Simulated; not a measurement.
## H8PtO6: Quadrupolar parameters

The cell is a computed structure from the Materials Project (it need not be an observed phase), taken as it stands.

```
H Pt O
1.0
     5.56104    0.00000    0.00000
     0.85119    5.61463    0.00000
     0.62189    0.00683    7.31831
H Pt O
16 2 12
Direct
  0.61106 0.88680 0.84503
  0.47429 0.16651 0.84103
  0.13575 0.38065 0.64321
  0.89199 0.25883 0.74364
  0.24654 0.91087 0.25077
  0.53010 0.82898 0.15067
  0.15004 0.47753 0.33385
  0.86782 0.62210 0.35066
  0.53787 0.56036 0.00151
  0.43666 0.45519 0.51263
  0.37821 0.23076 0.08562
  0.75410 0.60575 0.59227
  0.02893 0.94554 0.98352
  0.16427 0.84804 0.71296
  0.85368 0.17548 0.21186
  0.94672 0.02696 0.48487
  0.49853 0.99770 0.50535
  0.99997 0.50067 0.00493
  0.59392 0.03520 0.76429
  0.96161 0.40986 0.74143
  0.40893 0.96459 0.24214
  0.03765 0.59590 0.26519
  0.64906 0.68262 0.01642
  0.31489 0.34054 0.51241
  0.35337 0.34144 0.98135
  0.66471 0.65519 0.48390
  0.13417 0.80190 0.92391
  0.18060 0.87598 0.57544
  0.87726 0.19124 0.07402
  0.81010 0.12959 0.42611
```

Atoms are numbered from 1 in the order listed; like atoms form one site, named after its first atom.

Computed with an electronic-structure code: DFT, r2SCAN, plane waves and PAW, scalar-relativistic, 500 eV cutoff, Γ-centred 5×4×4 k-points, Fermi–Dirac smearing 0.02 eV.

Conventions: |V_zz| ≥ |V_yy| ≥ |V_xx|, η = (V_xx − V_yy)/V_zz, C_Q = eQV_zz/h.

²H: I = 1, Q = 2.858 mb; 17O: I = 5/2, Q = -25.58 mb. Quadrupole moments are those of Pyykkö's year-2017 table.

Problem. Give the quadrupolar parameters of the distinct sites.

Solution. 

```
site  atoms (order as listed)                                             first shell  V_zz (10²¹ V/m²)     η  C_Q (MHz)
  H1                        1                       1 O at 1.02 Å; also 1 O at 1.70 Å              2.23  0.18      0.154
  H2                        2                       1 O at 1.06 Å; also 1 O at 1.49 Å              1.37  0.30      0.095
  H3                        3                       1 O at 1.15 Å; also 1 O at 1.32 Å              0.33  0.56      0.023
  H4                        4                       1 O at 0.99 Å; also 1 O at 2.23 Å              3.31  0.08      0.229
  H5                        5                       1 O at 0.99 Å; also 1 O at 2.27 Å              3.31  0.09      0.229
  H6                        6                       1 O at 1.13 Å; also 1 O at 1.36 Å              0.45  0.56      0.031
  H7                        7                       1 O at 1.01 Å; also 1 O at 1.77 Å              2.63  0.13      0.182
  H8                        8                       1 O at 1.08 Å; also 1 O at 1.42 Å              0.99  0.41      0.068
  H9                        9                       1 O at 1.01 Å; also 1 O at 1.74 Å              2.57  0.10      0.178
 H10                       10                       1 O at 1.01 Å; also 1 O at 1.82 Å              2.72  0.06      0.188
 H11                       11                       1 O at 0.99 Å; also 1 O at 1.88 Å              3.29  0.10      0.227
 H12                       12                       1 O at 0.99 Å; also 1 O at 1.89 Å              3.31  0.08      0.229
 H13                       13                       1 O at 1.01 Å; also 1 O at 1.64 Å              2.44  0.14      0.169
 H14                       14                       1 O at 1.02 Å; also 1 O at 1.57 Å              2.19  0.14      0.151
 H15                       15                       1 O at 1.01 Å; also 1 O at 1.60 Å              2.34  0.13      0.162
 H16                       16                       1 O at 1.01 Å; also 1 O at 1.63 Å              2.46  0.16      0.170
Pt17                       17                                      6 O at 2.02–2.06 Å             -29.7  0.70          –
Pt18                       18                                      6 O at 2.02–2.06 Å             -26.5  0.54          –
 O19                       19                      2 H at 1.02–1.06 Å, 1 Pt at 2.04 Å            -13.13  0.18       8.12
 O20                       20  2 H at 0.99–1.15 Å, 1 Pt at 2.05 Å; also 1 H at 1.89 Å            -11.91  0.47       7.37
 O21                       21  2 H at 0.99–1.13 Å, 1 Pt at 2.05 Å; also 1 H at 1.88 Å            -12.01  0.39       7.43
 O22                       22                      2 H at 1.01–1.08 Å, 1 Pt at 2.03 Å            -12.55  0.31       7.76
 O23                       23  1 H at 1.01 Å, 1 Pt at 2.06 Å; also 2 H at 1.36–1.70 Å            -10.69  0.51       6.61
 O24                       24  1 H at 1.01 Å, 1 Pt at 2.06 Å; also 2 H at 1.32–1.77 Å            -10.77  0.59       6.66
 O25                       25  1 H at 0.99 Å, 1 Pt at 2.03 Å; also 2 H at 1.49–1.74 Å            -12.40  0.62       7.67
 O26                       26  1 H at 0.99 Å, 1 Pt at 2.03 Å; also 2 H at 1.42–1.82 Å            -11.61  0.76       7.18
 O27                       27       1 H at 1.01 Å, 1 Pt at 2.03 Å; also 1 H at 1.57 Å            -12.77  0.78       7.90
 O28                       28       1 H at 1.02 Å, 1 Pt at 2.02 Å; also 1 H at 1.63 Å            -13.11  0.78       8.11
 O29                       29       1 H at 1.01 Å, 1 Pt at 2.02 Å; also 1 H at 1.64 Å            -13.10  0.79       8.10
 O30                       30       1 H at 1.01 Å, 1 Pt at 2.03 Å; also 1 H at 1.60 Å            -13.07  0.72       8.08
```

At H1, H2, H4, H5, H6 and H7 and others V_zz points along its bond to O (within 8°) in each case. At O19, O20, O21 and O22 V_zz stands upright on the plane through its three neighbours (within 11°) in each case. At O23, O24, O25 and O30 V_zz stands upright on the plane of its two bonds (within 11°) in each case.

Pt has no stable isotope with a ground-state quadrupole moment in the table, so no C_Q is given.

At this cell the r2SCAN pressure is -6 GPa, so with r2SCAN the cell would shrink if it were relaxed. The entry's cell may itself be off. The largest force is 0.7 eV/Å, so the atoms aren't at the calculated equilibrium and relaxing them would move these values. Spin–orbit coupling is left out, which by the program's warning shifts gradients at and beside heavy atoms such as Pt by some per cent, and by up to a factor of two. With these PAW files V_zz is typically within 2 to 3 % of all-electron values, but misses above 10 % occur on Pt. The lattice is static: at room temperature water may turn and average the couplings of its hydrogen.

The run took 3.6 min of wall time (3.5 min of CPU time) and 1.4 GiB at its peak, on 1 thread of Intel Xeon Platinum 8259CL CPU @ 2.50GHz (Skylake/Cascade Lake) (x86_64; 32 cores open to the job, memory cap 2.5 GiB, no GPU), a shared host with a load of 0.8 a core.
